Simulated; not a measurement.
Runs of the program on SiO2. Symmetry: Ama2, No. 40, orthorhombic system. Conventional cell: a = 8.277 Å, b = 8.809 Å, c = 4.962 Å, α = 90.00°, β = 90.00°, γ = 90.00°. Si (site symmetry 1) is surrounded by 4 O at 1.61 Å. O (site symmetry 1) is surrounded by 2 Si at 1.61 Å. O (site symmetry 2) has 2 Si at 1.61 Å as nearest neighbours. O (site symmetry m) has 2 Si at 1.61 Å as nearest neighbours. The cell comes from a database or a generator and needn't be the stable form of this composition.

```csv
level,gap on the mesh (eV),pressure (GPa),relaxed volume (Å³/atom)
PBEsol+D3(BJ),(a),0.0,14.67
PBEsol+D4,5.77,0.0,14.88
PBEsol,5.70,0.0,(b)
PBEsol+D3(BJ)-ATM,5.79,0.0,14.73
```

Alike in all rows: task relaxation of cell and atoms; potentials or basis built-in PAW; no spin polarisation; cell relaxed; k mesh 4 × 6 × 6; cutoff (eV) 420; smearing fermi-dirac 0.05 eV.

Fill in the values left out.

(a) 5.80; (b) 15.34.

Caveats: the plane-wave basis is chosen anew once the cell has moved, so the energies of steps on either side of that aren't comparable; the PAW data sets come from PBE, with cores solved anew for the run's functional, which leaves a small shift of forces and pressure.

A k mesh can miss the band edges.

Time and hardware: 4 timed runs behind this (inputs of 12 atoms) took 47 to 78 s of wall time each, on 4 threads of Arm Neoverse V2. Of these: PBEsol cell relaxation, 47 s; PBEsol+D4 cell relaxation, 56 s; PBEsol+D3(BJ) cell relaxation, 70 s. Each time covers all that its run computed. The hosts were shared, so the times are rough. The program was a development build.
